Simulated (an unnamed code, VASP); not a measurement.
Zn: VASP beside the unnamed code

```xyz
3
Lattice="0.0000 3.0615 3.0615 3.0615 0.0000 3.0615 3.0615 3.0615 0.0000" Properties=species:S:1:pos:R:3 pbc="T T T"
Zn    1.5307    1.5307    1.5307
Zn    4.5922    4.5922    4.5922
Zn    3.0615    3.0615    3.0615
```

Alike in both runs: task relaxation of cell and atoms; functional PBE; k mesh 6 × 6 × 6; occupations gaussian, width 0.1 eV; no spin polarisation.

|  | VASP | unnamed code |
| --- | --- | --- |
| version | VASP 6.6.1 | unnamed code |
| potentials or method | VASP PAW PBE potentials, release 64 (Zn) | scalar-relativistic, plane waves, PAW |
| plane-wave cutoff (eV) | 600 | 420 |
| valence electrons in the cell | 36 | 36 |

```tsv
	VASP	unnamed code	unnamed code less VASP
gap on the k mesh at the Fermi level, each at its own relaxed structure (eV)	none	none	-
relaxed volume (Å³/atom)	17.35	17.37	+0.026
relaxed cell length with the largest relative difference (Å)	4.191	4.193	+0.0021
energy change over the relaxation (meV/atom)	-24	-26	-2.1
```

A gap of «none» marks a metal or a gap that the smearing closes.

Cost of the runs:

|  | VASP | unnamed code |
| --- | --- | --- |
| wall time | not given | 2.9 s |
| run on | 1 core | 2 threads |
| processor | AMD EPYC 9R45 (Zen 5) | AMD EPYC 7B13 (Zen 3) |
| launch command | `mpirun -np 1 vasp_std > vasp.out` | `dft run input.yaml --threads 2 --pin off --max-ram 5120MiB --backend cpu --events-out ev --progress --plain --runs-dir out` |

Each run was timed once on a shared host, so it is rough. The unnamed code's time covers its whole relaxation, of 5 steps. The unnamed code was a development build.
